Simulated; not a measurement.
# VS: searching below the plain SCF

Plain starts of VS have been run. Do the further runs listed below go lower? VS is taken in the deposited crystal structure (space group P6_3/mmc, primitive cell doubled), 8 atoms in the cell. Source: COD entry 9008922.

Computed with an electronic-structure code (DFT PBE, PAW, plane waves, scalar-relativistic, unless a step's input says otherwise).

## Step 1: Starting point

Symmetry: P6_3/mmc, No. 194, hexagonal system. The conventional cell has a = 3.360 Å, b = 3.360 Å, c = 5.813 Å, α = 90.00°, β = 90.00°, γ = 120.00°. V (site symmetry -3m) is surrounded by 6 S at 2.42 Å. S (site symmetry -6m2) has 6 V at 2.42 Å as nearest neighbours.

As a file:

```cif
data_structure
_symmetry_space_group_name_H-M 'P6_3/mmc'
_symmetry_Int_Tables_number 194
_cell_length_a 3.3600
_cell_length_b 3.3600
_cell_length_c 5.8130
_cell_angle_alpha 90.000
_cell_angle_beta 90.000
_cell_angle_gamma 120.000
_cell_volume 56.83
loop_
_atom_site_label
_atom_site_type_symbol
_atom_site_symmetry_multiplicity
_atom_site_Wyckoff_symbol
_atom_site_fract_x
_atom_site_fract_y
_atom_site_fract_z
_atom_site_occupancy
V1 V 2 a 0.00000 0.00000 0.00000 1
S1 S 2 c 0.33333 0.66667 0.25000 1
```

Labels such as S8 number the atoms in the order of the input file.

Known so far: 10 plain starts ended in 3 states. The lowest came from “opposed moments +-+-, plain SCF [V1 2.00, V2 -2.00, V3 2.00, V4 -2.00 μB]”: antiferromagnetic, site moments V1 1.09, V2 -1.09, V3 1.09, V4 -1.09 μB, total 0.00 μB per cell, no gap on the k-mesh, free energy -15264.6462 eV.

Runs to come: parallel moments, default search for lower states; opposed moments +--+, default search for lower states; the moments typed in its input, symmetry off, plain SCF; the moments typed in its input, standard search for lower states; the moments typed in its input, symmetry off, default search.

“Plain SCF” means no search for lower states. The default search lets the program follow hints of a lower state (another filling of open shells, a soft direction), where it sees any. The standard and full searches may also try other magnetic orders and fillings, and need not reach the lowest state. With a search on, the program may also reshape the start on open shells. Ends within 0.2 meV/atom and 0.1 μB count as one state.

Moments by site are taken inside atomic spheres; the rest lies between them.

## Step 2: Parallel moments, default search for lower states

The input, input.yaml:

```yaml
crystal:
  lattice:
    - [-3.36000201, 0.0, 0.0]
    - [1.68000101, -2.9098471, -5.813]
    - [1.68000101, -2.9098471, 5.813]
  atoms:
    - { symbol: V, position: [0.0, 0.0, 0.0], spin: 2.0 }
    - { symbol: V, position: [0.0, 0.5, 0.5], spin: 2.0 }
    - { symbol: V, position: [0.0, 0.75, 0.25], spin: 2.0 }
    - { symbol: V, position: [0.0, 0.25, 0.75], spin: 2.0 }
    - { symbol: S, position: [0.66666667, 0.54166667, 0.79166667] }
    - { symbol: S, position: [0.66666667, 0.04166667, 0.29166667] }
    - { symbol: S, position: [0.33333333, 0.95833333, 0.70833333] }
    - { symbol: S, position: [0.33333333, 0.45833333, 0.20833333] }
magnetization:
  spin_polarized: true
hamiltonian:
  xc: pbe
  pseudopotentials: { kind: paw }
basis:
  ecutwfc: 420
kpoints:
  mp_grid: { grid: [7, 4, 4] }
scf:
  occupations: { method: fermi_dirac, width: 0.05 }
output:
  forces: true
  stress: true
```

The run is started by

```bash
> dft run input.yaml --threads 2 --pin off --max-ram 5120MiB --backend cpu --events-out ev --progress --plain --runs-dir out
```

Output, cut to the lines that bear on the results:

```text
Warning: crystal.symmetry: narrowed to the stabiliser of the k-point mesh — unitary ops 16 → 8; excluded 8 operations that carry a point of the 7×4×4 mesh (shift [0, 0, 0]) off the mesh (the run samples exactly the mesh kpoints.mp_grid names, as under crystal.symmetry.detect: false, and [...]
Pseudopotentials: kind: paw
Pseudopotential: V, paw, valence charge 13, recommended cutoff 420 eV (normal), V.paw
Pseudopotential: S, paw, valence charge 6, recommended cutoff 420 eV (normal), S.paw
Functional definition: PBE
[...]
Crystal: 8 atoms, lattice volume = 113.668 Å³
Basis set: ecut = 420 eV, 2255 PW (Γ), exchange–correlation on 48×90×90 points (8 copies of the dense FFT grid, shifted against one another)
Bands: 51, of which v1, the nominal top of the filled ones, is band 38 counted from 1 (37 counted from 0)
Symmetry: 8 space group operations
k-points: 37 of 112
[...]
Starting moments: Σ|m| = 8 μB on 4 of 8 sites
[...]
SCF iter   1: F=—  HF=-15261.192430 eV  |F-HF|=—  |Δ(HF+E_count)|=         —  Δρ=7.33e-2 (↑4.77e-2 ↓7.33e-2)  dr2=2.37e0  dr2_m=3.47e0  M=3.026 μB ∫|m|=3.432 μB  β_m=0.30  ethr=3.10e-3  ⟨swp⟩=6.4  Hψ=13388  notcnv=0
[...]
spin=Collinear: Kerker preconditioning applied to the charge; magnetization (m = ρ↑ − ρ↓) channel mixes plain (no charge-response kernel on spin).
[...]
Symmetry: 2 space group operations
[...]
Starting moments: Σ|m| = 8 μB on 4 of 8 sites; this step starts from the density that it was given
[...]
[... 1 line as in an earlier run ...]
[...]
[... 1 line as in an earlier run ...]
[...]
[... 1 line as in an earlier run ...]
[...]
[... 1 line as in an earlier run ...]
SCF iter   2: F=-15264.646244 eV  HF=-15264.646244 eV  |F-HF|=1.78e-8  |Δ(HF+E_count)|=   1.22e-9  Δρ=2.21e-6 (↑2.21e-6 ↓2.20e-6)  dr2=2.11e-8  dr2_m=2.80e-9  M=0.000 μB ∫|m|=5.414 μB  ethr=1.66e-11  ⟨swp⟩=4.5  Hψ=12602  notcnv=0
[...]
the run went on to a lower state, not held to the crystal's whole symmetry: an SCF along what the orbitals of the run's state read of its open shells (or to have them read: on a GPU, or by another smearing), with 7 of the crystal's symmetry operations given up (58 k-points in place of [...]
WARN: the starting moments were not kept: 2 of 4 ended reversed and 2 kept their direction, counting a site from 0.1 of the cell's largest site moment. The largest reversed, site 2 (counted from 0, in the order of the report's site_moments_mub), started with +2.0 μB and closes at -1.1e0 [...]
no probe read this state for a lower one beside it (scf.lower_state_search): an SCF that set out along what the orbitals read of the open shells (or to have them read: on a GPU, or by another smearing), or from atoms, led to it (look_outside_group), and dielectric_reading bears what that [...]
SCF converged after 2 iterations
Stability not told: the lowest value that the SCF's own minimisation read on its close, 1.0e-1 (residual 4.4e-3), is positive but too near zero to vouch for directions that it does not look along: no lower mode is shown, and none is ruled out
Magnetization: 0.0000 μB (38.0000 up, 38.0000 down)
Absolute magnetization: 5.4128 μB (∫|ρ↑−ρ↓|, with the PAW one-centre terms)
Spin contamination: 1.9205 ħ² per cell (⟨S²⟩ above its minimum at these occupations)
[...]
Free energy (F): -15264.646244 eV
[...]
E sigma→0 (E₀):  -15264.608691 eV
Entropy (-TS):   -0.075106 eV (-9.388 meV/atom)
Fermi energy:    14.305311 eV
[... 35 lines left out: energy terms, forces, stress, bands ...]
```

It took 11 min on 2 threads of Arm Neoverse N1, shared host; peak memory 2 GiB.

The run ends in the same state as step 1 (antiferromagnetic); it took 32 iterations.

## Step 3: Opposed moments +--+, default search for lower states

Changes to input.yaml since step 2:

```diff
@@ -7,4 +7,4 @@
     - { symbol: V, position: [0.0, 0.0, 0.0], spin: 2.0 }
-    - { symbol: V, position: [0.0, 0.5, 0.5], spin: 2.0 }
-    - { symbol: V, position: [0.0, 0.75, 0.25], spin: 2.0 }
+    - { symbol: V, position: [0.0, 0.5, 0.5], spin: -2.0 }
+    - { symbol: V, position: [0.0, 0.75, 0.25], spin: -2.0 }
     - { symbol: V, position: [0.0, 0.25, 0.75], spin: 2.0 }
```

The run is started by

```bash
> dft run input.yaml --threads 2 --pin off --max-ram 5120MiB --backend cpu --events-out ev --progress --plain --runs-dir out
```

Output, cut to the lines that bear on the results:

```text
Warning: crystal.symmetry: narrowed to the stabiliser of the k-point mesh — unitary ops 4 → 2; excluded 2 operations that carry a point of the 7×4×4 mesh (shift [0, 0, 0]) off the mesh (the run samples exactly the mesh kpoints.mp_grid names, as under crystal.symmetry.detect: false, and [...]
[... 13 lines as in an earlier run ...]
k-points: 37 of 112 (time reversal used)
[... 6 lines as in an earlier run ...]
Starting moments: Σ|m| = 8 μB on 4 of 8 sites
[... 2 lines as in an earlier run ...]
the translation (0, 0.5, 0.5) carries every atom to within crystal.symmetry.tolerance of an atom of its element with the starting moment reversed, but both spin channels are solved: the dense FFT box has an odd point count along it
SCF iter   1: F=—  HF=-15261.139438 eV  |F-HF|=—  |Δ(HF+E_count)|=         —  Δρ=4.80e-2 (↑4.80e-2 ↓4.80e-2)  dr2=2.41e0  dr2_m=1.85e0  M=-0.000 μB ∫|m|=4.686 μB  β_m=0.30  ethr=3.10e-3  ⟨swp⟩=6.2  Hψ=13563  notcnv=0  defer=20
[...]
[... 1 line as in an earlier run ...]
[...]
SCF iter  13: F=-15264.646244 eV  HF=-15264.646244 eV  |F-HF|=4.49e-10  |Δ(HF+E_count)|=  3.64e-11  Δρ=4.26e-7 (↑2.16e-7 ↓4.26e-7)  dr2=6.25e-10  dr2_m=2.97e-11  M=-0.000 μB ∫|m|=5.414 μB  ethr=9.06e-12  ⟨swp⟩=1.0  Hψ=9975  notcnv=0
[...]
SCF converged after 13 iterations
Magnetization: -0.0000 μB (38.0000 up, 38.0000 down)
Absolute magnetization: 5.4137 μB (∫|ρ↑−ρ↓|, with the PAW one-centre terms)
Spin contamination: 1.9209 ħ² per cell (⟨S²⟩ above its minimum at these occupations)
[...]
Free energy (F): -15264.646244 eV
[...]
E sigma→0 (E₀):  -15264.608686 eV
Entropy (-TS):   -0.075116 eV (-9.389 meV/atom)
Fermi energy:    14.305343 eV
[... 30 lines left out: energy terms, forces, stress ...]
```

Wall time 57 s (2 threads of Arm Neoverse N1, shared host); peak memory 0.59 GiB.

The run ends in the same state as step 1 (antiferromagnetic); it took 13 iterations.

## Step 4: The moments typed in its input, symmetry off, plain SCF

Changes to input.yaml since step 3:

```diff
@@ -14,2 +14,3 @@
     - { symbol: S, position: [0.33333333, 0.45833333, 0.20833333] }
+  symmetry: { detect: false, time_reversal: true }
 magnetization:
@@ -25,2 +26,3 @@
   occupations: { method: fermi_dirac, width: 0.05 }
+  lower_state_search: "off"
 output:
```

The run is started by

```bash
> dft run input.yaml --threads 2 --pin off --max-ram 5120MiB --backend cpu --events-out ev --progress --plain --runs-dir out
```

Output, cut to the lines that bear on the results:

```text
[... 20 lines as in an earlier run ...]
Starting moments: Σ|m| = 8 μB on 4 of 8 sites
[... 2 lines as in an earlier run ...]
SCF iter   1: F=—  HF=-15265.798371 eV  |F-HF|=—  |Δ(HF+E_count)|=         —  Δρ=4.84e-2 (↑4.84e-2 ↓4.84e-2)  dr2=1.11e1  dr2_m=5.05e-1  M=-0.000 μB ∫|m|=7.605 μB  β_m=0.30  ethr=3.10e-3  ⟨swp⟩=6.3  Hψ=21301  notcnv=0  defer=36
[...]
[... 1 line as in an earlier run ...]
[...]
spin-set hold released at iteration 8 (site moments contracting): the magnetisation degrees of freedom join the quasi-Newton model from the next iteration; the mixer history was flushed
[...]
SCF iter  24: F=-15264.646244 eV  HF=-15264.646244 eV  |F-HF|=1.93e-8  |Δ(HF+E_count)|=   8.75e-9  Δρ=2.27e-6 (↑2.03e-6 ↓2.27e-6)  dr2=2.10e-8  dr2_m=1.94e-9  M=-0.000 μB ∫|m|=5.414 μB  ethr=1.32e-10  ⟨swp⟩=2.0  Hψ=14095  notcnv=0
[...]
SCF converged after 24 iterations
Magnetization: -0.0002 μB (37.9999 up, 38.0001 down)
Absolute magnetization: 5.4138 μB (∫|ρ↑−ρ↓|, with the PAW one-centre terms)
Spin contamination: 1.9210 ħ² per cell (⟨S²⟩ above its minimum at these occupations)
[...]
Free energy (F): -15264.646244 eV
[...]
E sigma→0 (E₀):  -15264.608686 eV
Entropy (-TS):   -0.075116 eV (-9.390 meV/atom)
Fermi energy:    14.305356 eV
[... 30 lines left out: energy terms, forces, stress ...]
```

Wall time 2.2 min (2 threads of Arm Neoverse N1, shared host); peak memory 0.7 GiB.

Nothing new: the 24 iterations lead to the state found in step 1 (antiferromagnetic).

## Step 5: The moments typed in its input, standard search for lower states

Changes to input.yaml since step 4:

```diff
@@ -14,3 +14,2 @@
     - { symbol: S, position: [0.33333333, 0.45833333, 0.20833333] }
-  symmetry: { detect: false, time_reversal: true }
 magnetization:
@@ -26,3 +25,3 @@
   occupations: { method: fermi_dirac, width: 0.05 }
-  lower_state_search: "off"
+  lower_state_search: standard
 output:
@@ -30 +29,5 @@
   stress: true
+  write_density: true
+  write_potential: true
+  elf: true
+  volumetric_format: npy
```

The run is started by

```bash
> dft run input.yaml --threads 2 --pin off --max-ram 5120MiB --backend cpu --events-out ev --progress --plain --runs-dir out
```

Output, cut to the lines that bear on the results:

```text
[... 1 line as in an earlier run ...]
the run goes by scf.lower_state_search standard: where its kind and settings allow, a search for a lower-energy state can add stability tests and further SCF calculations, which can take several times, in some runs tens of times, as long as the SCF (see the manual's entry of the key); [...]
[... 20 lines as in an earlier run ...]
Starting moments: Σ|m| = 8 μB on 4 of 8 sites
[... 3 lines as in an earlier run ...]
SCF iter   1: F=—  HF=-15261.139438 eV  |F-HF|=—  |Δ(HF+E_count)|=         —  Δρ=4.80e-2 (↑4.80e-2 ↓4.80e-2)  dr2=2.41e0  dr2_m=1.85e0  M=-0.000 μB ∫|m|=4.686 μB  β_m=0.30  ethr=3.10e-3  ⟨swp⟩=6.2  Hψ=13563  notcnv=0  defer=20
[...]
[... 1 line as in an earlier run ...]
[...]
SCF iter  13: F=-15264.646244 eV  HF=-15264.646244 eV  |F-HF|=4.55e-10  |Δ(HF+E_count)|=  3.64e-11  Δρ=4.26e-7 (↑2.17e-7 ↓4.26e-7)  dr2=6.27e-10  dr2_m=2.94e-11  M=-0.000 μB ∫|m|=5.414 μB  ethr=9.06e-12  ⟨swp⟩=9.9  Hψ=19236  notcnv=0
[...]
SCF converged after 13 iterations
Magnetization: -0.0000 μB (38.0000 up, 38.0000 down)
Absolute magnetization: 5.4137 μB (∫|ρ↑−ρ↓|, with the PAW one-centre terms)
Spin contamination: 1.9209 ħ² per cell (⟨S²⟩ above its minimum at these occupations)
[...]
Free energy (F): -15264.646244 eV
[...]
E sigma→0 (E₀):  -15264.608686 eV
Entropy (-TS):   -0.075116 eV (-9.389 meV/atom)
Fermi energy:    14.305343 eV
[... 35 lines left out: energy terms, forces, stress, bands ...]
```

Wall time 72 s (2 threads of Arm Neoverse N1, shared host); peak memory 0.6 GiB.

The run ends in the same state as step 1 (antiferromagnetic); it took 13 iterations.

## Step 6: The moments typed in its input, symmetry off, default search

Changes to input.yaml since step 5:

```diff
@@ -14,2 +14,3 @@
     - { symbol: S, position: [0.33333333, 0.45833333, 0.20833333] }
+  symmetry: { detect: false, time_reversal: true }
 magnetization:
@@ -25,3 +26,2 @@
   occupations: { method: fermi_dirac, width: 0.05 }
-  lower_state_search: standard
 output:
```

The run is started by

```bash
> dft run input.yaml --threads 2 --pin off --max-ram 5120MiB --backend cpu --events-out ev --progress --plain --runs-dir out
```

Output, cut to the lines that bear on the results:

```text
[... 20 lines as in an earlier run ...]
Starting moments: Σ|m| = 8 μB on 4 of 8 sites
[... 2 lines as in an earlier run ...]
SCF iter   1: F=—  HF=-15261.139587 eV  |F-HF|=—  |Δ(HF+E_count)|=         —  Δρ=4.80e-2 (↑4.80e-2 ↓4.80e-2)  dr2=2.42e0  dr2_m=1.85e0  M=0.000 μB ∫|m|=4.686 μB  β_m=0.30  ethr=3.10e-3  ⟨swp⟩=6.3  Hψ=21321  notcnv=0  defer=36
[...]
[... 1 line as in an earlier run ...]
[...]
SCF iter  13: F=-15264.646244 eV  HF=-15264.646244 eV  |F-HF|=6.84e-9  |Δ(HF+E_count)|=   1.15e-9  Δρ=1.16e-6 (↑1.16e-6 ↓9.36e-7)  dr2=7.14e-9  dr2_m=1.62e-10  M=0.000 μB ∫|m|=5.414 μB  ethr=9.40e-12  ⟨swp⟩=9.8  Hψ=30746  notcnv=0
[...]
SCF converged after 13 iterations
Magnetization: 0.0000 μB (38.0000 up, 38.0000 down)
Absolute magnetization: 5.4136 μB (∫|ρ↑−ρ↓|, with the PAW one-centre terms)
Spin contamination: 1.9209 ħ² per cell (⟨S²⟩ above its minimum at these occupations)
[...]
Free energy (F): -15264.646244 eV
[...]
E sigma→0 (E₀):  -15264.608686 eV
Entropy (-TS):   -0.075116 eV (-9.389 meV/atom)
Fermi energy:    14.305343 eV
[... 35 lines left out: energy terms, forces, stress, bands ...]
```

It took 1.9 min on 2 threads of Arm Neoverse N1, shared host; peak memory 0.72 GiB.

This is the state of step 1 again (antiferromagnetic), after 13 iterations.

## Step 7: Comparing the starts

```csv
step,iterations,state,moments of V1 V2 V3 V4 (μB),total (μB),gap (eV),pressure (GPa),above lowest (meV/atom)
1,23,1,1.09 -1.09 1.09 -1.09,0.00,none,-1.1,0.0
2,32,1,1.09 -1.09 -1.09 1.09,0.00,none,-1.1,0.0
3,13,1,1.09 -1.09 -1.09 1.09,0.00,none,-1.1,0.0
4,24,1,1.09 -1.09 -1.09 1.09,0.00,none,-1.1,0.0
5,13,1,1.09 -1.09 -1.09 1.09,0.00,none,-1.1,0.0
6,13,1,1.09 -1.09 -1.09 1.09,0.00,none,-1.1,0.0
```

States are numbered from the lowest. Starts by step: 2 parallel moments, default search for lower states; 3 opposed moments +--+, default search for lower states; 4 the moments typed in its input, symmetry off, plain SCF; 5 the moments typed in its input, standard search for lower states; 6 the moments typed in its input, symmetry off, default search. Step 1 is the best of the earlier plain starts.

The 5 runs of this session took 17 min in all, from 57 s to 11 min each.

Decimal logarithm of the largest residual (eV) by iteration, counted through all cycles of a run:

```csv
iteration,step 2,step 3,step 4,step 5,step 6
1,0.5,0.4,1.0,0.4,0.4
2,0.3,0.1,0.2,0.1,0.1
3,-0.9,-0.9,-0.3,-0.9,-0.9
4,-1.1,-1.6,-0.5,-1.6,-1.6
5,-1.5,-2.6,-0.8,-2.6,-2.6
7,-3.3,-4.3,-1.2,-4.3,-4.3
9,-5.0,-5.9,-1.5,-5.9,-6.0
12,-9.5,-8.2,-1.8,-8.2,-8.1
15,-2.2,-,-2.1,-,-
18,-6.5,-,-4.9,-,-
21,-8.5,-,-6.6,-,-
24,-1.8,-,-7.7,-,-
26,-4.1,-,-,-,-
29,-7.9,-,-,-,-
32,-7.7,-,-,-,-
```

## Step 8: Summary of results

```
         quantity                                                      value
  distinct states  1 from 6 converged runs, the best start of step 1 counted
     lowest state                                          antiferromagnetic
      its moments                    V1 1.09, V2 -1.09, V3 -1.09, V4 1.09 μB
     total moment                                           0.00 μB per cell
gap on the k-mesh                                                       none
         pressure                                                   -1.1 GPa
    largest force                                                 0.112 eV/Å
```

In words: No run goes below the best plain start. Distinct end states: 1, from 6 converged runs. A lower state than any found can't be excluded. The mesh has less symmetry than the lattice, which lowers the symmetry of the run.
